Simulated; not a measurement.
## Smearing, entropy and the zero-width energy in NbAs2

Level of theory: DFT PBEsol, scalar-relativistic, plane waves, PAW.

```
CELL_PARAMETERS angstrom
4.67850 -1.69115 0.00000
4.67850 1.69115 0.00000
-3.83223 0.00000 6.78449
ATOMIC_POSITIONS crystal
Nb 0.84440 0.84440 0.30440
Nb 0.15560 0.15560 0.69560
As 0.07290 0.20690 0.02570
As 0.79310 0.92710 0.97430
As 0.60680 0.58280 0.39280
As 0.41720 0.39320 0.60720
```

The plane-wave cutoff is 420 eV. The Γ-centred k-mesh is 12×12×6 and the spin treatment is unpolarised.

The same metal under several smearings of width σ, on one mesh. F is the free energy, TS the smearing's entropy term for the cell of 6 atoms, and E = F + TS. Gaussian occupations are ½ erfc[(ε − μ)/σ], and N counts both spins.

```tsv
rule	σ (eV)	F − F(narrowest) (meV/atom)	TS (meV/cell)
Fermi–Dirac	0.01	-0.029	0.353
Fermi–Dirac	0.02	-0.105	1.096
Gaussian	0.01	0.000	0.098
Gaussian	0.1	-0.327	3.214
```

**Question.** For a density of states N (both spins) that is flat over the smeared range, TS = Nσ²/2 (Gaussian) and (π²/3)Nσ² (Fermi–Dirac). What N does each run give?

**Answer.**
| rule | σ (eV) | N (states/eV a cell) |
| --- | --- | --- |
| Fermi–Dirac | 0.01 | 1.07 |
| Fermi–Dirac | 0.02 | 0.83 |
| Gaussian | 0.01 | 1.95 |
| Gaussian | 0.1 | 0.64 |

Equal entropy needs σ_Gauss = π√(2/3) σ_FD = 2.57 σ_FD, so a Fermi–Dirac width acts like a Gaussian one 2.57 times as large. At moderate widths N lies between 0.64 and 0.83. The drift shows structure in the density of states within the smeared window (a rise with width points to a dip at the Fermi level, a fall to a peak or a steep flank), or a mesh too coarse for the narrower widths. At the narrowest widths only the few mesh levels within σ of μ count, so N can scatter there.

**Question.** To second order F = E0 − TS/2 and E = E0 + TS/2. How well does E0 = (E + F)/2 undo the smearing?

**Answer.**
| rule | σ (eV) | F − E0(narrowest) (meV/atom) | (E + F)/2 − E0(narrowest) (meV/atom) |
| --- | --- | --- | --- |
| Fermi–Dirac | 0.01 | -0.04 | -0.01 |
| Fermi–Dirac | 0.02 | -0.11 | -0.02 |
| Gaussian | 0.01 | -0.01 | 0.00 |
| Gaussian | 0.1 | -0.33 | -0.07 |

At Gaussian 0.1 eV the free energy is off by -0.33 meV/atom and the mean by -0.07. What remains is of order σ⁴ plus the mesh error of the narrowest run, which is no exact reference. Forces and stress are derivatives of F, not of E0, so they keep the σ² error.

2 further runs of this set didn't finish or converge.

The smearing costs little energy because NbAs2 is a semimetal: small electron and hole pockets in bands of mixed Nb 4d and As 4p character leave few states at the Fermi level to be partly occupied. Even the widest Gaussian lowers the free energy by only 0.33 meV/atom, and averaging E and F removes most of that.

Once the two rules are put on a common width scale, the apparent N falls steadily through all four runs, from 1.95 to 0.64 states/eV a cell. A semimetal with a simple minimum at the band overlap would show the opposite, since a broader window takes in more of the rising density of states. The high value at the narrowest width therefore probably reflects a few mesh points that happen to lie on small pockets, rather than a real peak. Spin-orbit coupling, absent here, opens gaps at band crossings near the Fermi level, so the fine structure of N can't be carried over to the real material.

Cost: 4 timed runs behind this (PBEsol single point; inputs of 6 atoms) needed 56 s to 2.1 min of wall time each, on one thread of Intel Xeon 6975P-C (Granite Rapids) or Intel Xeon Platinum 8259CL (Skylake/Cascade Lake). Launch command: `dft run input.yaml --threads 1 --pin off --max-ram 2560MiB --backend cpu --events-out ev --progress --plain --runs-dir out`. The hosts were shared, so the times are rough. The program was a development build.
